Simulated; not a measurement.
**Two-dimensional strain map in TlCl**

Computed with DFT PBEsol, scalar-relativistic, plane waves, PAW. Cutoff 420 eV, Γ-centred 8×8×8 k-points, Gaussian smearing of 0.05 eV. Spin–orbit coupling is left out, which can shift energies with elements as heavy as these. No spin polarisation. Energies are free energies at this smearing, counted from the undisturbed cell; pressure is positive in compression.

The undisturbed cell (as given, not relaxed at this level; it stands at -1.0 GPa; this rock-salt form isn't the usual structure):

```
Tl Cl
1.0
     0.00000    3.21955    3.21955
     3.21955    0.00000    3.21955
     3.21955    3.21955    0.00000
Tl Cl
1 1
Direct
  0.00000 0.00000 0.00000
  0.50000 0.50000 0.50000
```

The cell is strained by p along both x and y and by q along z, fractional coordinates fixed. Points are written (p, q).

Energy above the undisturbed cell in meV/atom (a dash: not computed):

```
 p \ q  -0.030  0.000  0.030
-0.030    -1.2   -2.6      ?
 0.000    -2.2    0.0      ?
 0.030    14.5   20.3      –
```

**Question.** Fill in the withheld energies.

**Answer.** (-0.030, 0.030): 3.5; (0.000, 0.030): 9.3.

Cost: 8 of the runs behind this (PBEsol single point; inputs of 2 atoms) needed 1.8 to 4 s of wall time each (median 3.2 s), on one thread (processor not recorded). Launch command: `dft run input.yaml --threads 1 --pin off --max-ram 1228MiB --backend cpu --events-out ev --progress --plain --runs-dir out`. The program was a development build.
